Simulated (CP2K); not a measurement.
MoW:

```
CELL_PARAMETERS angstrom
2.73610 0.00000 0.00000
-0.91296 2.57929 0.00000
0.00000 0.00000 4.48659
ATOMIC_POSITIONS crystal
W 0.50000 0.50000 0.50000
Mo 0.00000 0.00000 0.00000
```

The cell comes from a database or a generator and needn't be the stable form of this composition.

```yaml
Program: CP2K 2026.2
Task: single point
Functional: PBEsol
Potentials_or_basis: POTENTIAL_UZH W GTH-PBE-q14, Mo GTH-PBE-q14; TZVP-MOLOPT-PBE-GTH basis
Density_cutoff: 6123 eV
k_mesh: 10 × 10 × 6
Occupations: fermi-dirac, width 0.05 eV
Spin: no spin polarisation
```

On this cell: pressure -4.4 GPa; largest force under 0.003 eV/Å; band gap on the k mesh none (metal or under the smearing width).

The same run follows on a disturbed copy (atoms moved at random, drawn with an rms of 0.05 Å):

```xyz
2
Lattice="2.7361 0.0000 0.0000 -0.9130 2.5793 0.0000 0.0000 0.0000 4.4866" Properties=species:S:1:pos:R:3 pbc="T T T"
W     0.9168    1.3338    2.2719
Mo    0.0163    0.0089    0.0512
```

Problem. What does the disturbed cell give?

Solution. The energy (extrapolated to zero smearing) moves by +3.9 meV/atom; pressure -4.3 GPa; largest force 0.394 eV/Å; band gap on the k mesh none (metal or under the smearing width).

Forces in eV/Å, atoms in the order of the input:
```
W    0.102 -0.198  0.324
Mo  -0.102  0.198 -0.324
```

Stress tensor (GPa, compression positive):
```
-4.01  0.41  0.05
 0.41 -3.73 -0.09
 0.05 -0.09 -5.17
```

Caveats: the potentials were made for another functional, which shifts forces and pressure; the basis of atomic orbitals isn't converged, which shifts pressures, moduli and gaps.

Of two timed runs behind this (PBEsol single point; inputs of 2 atoms), the shorter needed 1.9 min of wall time and the longer 2.5 min, on one thread of Arm Neoverse V2. Launch command: `OMP_NUM_THREADS=1 cp2k.psmp -i mow_scf.inp -o mow_scf.out`. The hosts were shared with other jobs, which can slow a run.
